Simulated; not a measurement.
**4 guesses for Ga₃Pt₂ and where they end**

Level of theory: DFT PBE, scalar-relativistic, plane waves, PAW. Settings: cutoff 420 eV, Γ-centred meshes spaced at most about 0.3 Å⁻¹, and about 0.25 Å⁻¹ or finer for metals (2π included), Gaussian smearing. No spin polarisation in the final relaxations.

Each guess was relaxed in cell and atoms at zero pressure, within the symmetry of its start. Temperature and zero-point effects are left out. Coordination counts all near atoms (those within 1.25 times the shortest distance at each site; a plus sign parts nearer from farther groups; a slash parts the counts of unlike sites).

| guess | made from | start group | V start (Å³/atom) | end group | V end (Å³/atom) | coordination at the end | gap on mesh (eV) | E over the lowest end (meV/atom) |
| --- | --- | --- | --- | --- | --- | --- | --- | --- |
| 1 | random cell | P4mm | 18.4 | ? | ? | ? | ? | ? |
| 2 | random cell | P4/mmm | 16.8 | P4/mmm | 24.5 | Ga 2/4, Pt 4/6 | 0 | 409 |
| 3 | a cell as deposited in COD | P-3m1 | 15.9 | P-3m1 | 17.0 | Ga 11/6+6, Pt 11 | 0 | 0 |
| 4 | random cell | P6mm | 19.6 | P6/mmm | 19.4 | Ga 5/6, Pt 8 | 0 | 374 |

Guess 1 as it starts:

```
CELL_PARAMETERS angstrom
4.13779 0.00000 0.00000
0.00000 4.13779 0.00000
0.00000 0.00000 5.37305
ATOMIC_POSITIONS crystal
Ga 0.00000 0.50000 0.95698
Ga 0.50000 0.00000 0.95698
Ga 0.50000 0.50000 0.57904
Pt 0.00000 0.00000 0.82839
Pt 0.50000 0.50000 0.98720
```

Q: Predict the end of this guess and its energy over the lowest end.

A: It ends in space group P4mm (No. 99), with a = 3.933 Å, c = 6.471 Å, 20.0 Å³/atom and no gap. It lies 0.34 eV/atom over the lowest end, above guess 3 and below guess 4. Counting all near atoms, this end has Ga 1+4/8, Pt 5/4+4 and the lowest (guess 3) has Ga 11/6+6, Pt 11.

```
CELL_PARAMETERS angstrom
3.93347 0.00000 0.00000
0.00000 3.93347 0.00000
0.00000 0.00000 6.47104
ATOMIC_POSITIONS crystal
Ga 0.00000 0.50000 0.94227
Ga 0.50000 0.00000 0.94227
Ga 0.50000 0.50000 0.56026
Pt 0.00000 0.00000 0.68588
Pt 0.50000 0.50000 0.17790
```

Energies over the elements count from the elements' standard structures at the same level, with no fitted energy shifts.

Q: Is the lowest end bound against the elements?

A: Yes: its formation energy is −0.59 eV/atom. It lies below the elements, which doesn't yet make it stable against other compounds or structures.

These runs have no spin–orbit coupling, which can matter for Pt. Cells relaxed within their symmetry can be saddle points. Some structure types and database cells were kept out of the candidates from the start, so a known form may be missing.

Timing: 4 of the runs behind this (PBE cell relaxation; inputs of 5 atoms) took 98 s to 4.8 min of wall time each, on one thread of Intel Xeon Platinum 8259CL (Skylake/Cascade Lake). Launch command: `dft run input.yaml --threads 1 --pin off --max-ram 2560MiB --backend cpu --events-out ev --progress --plain --runs-dir out`. The hosts were shared, and the program was a development build.
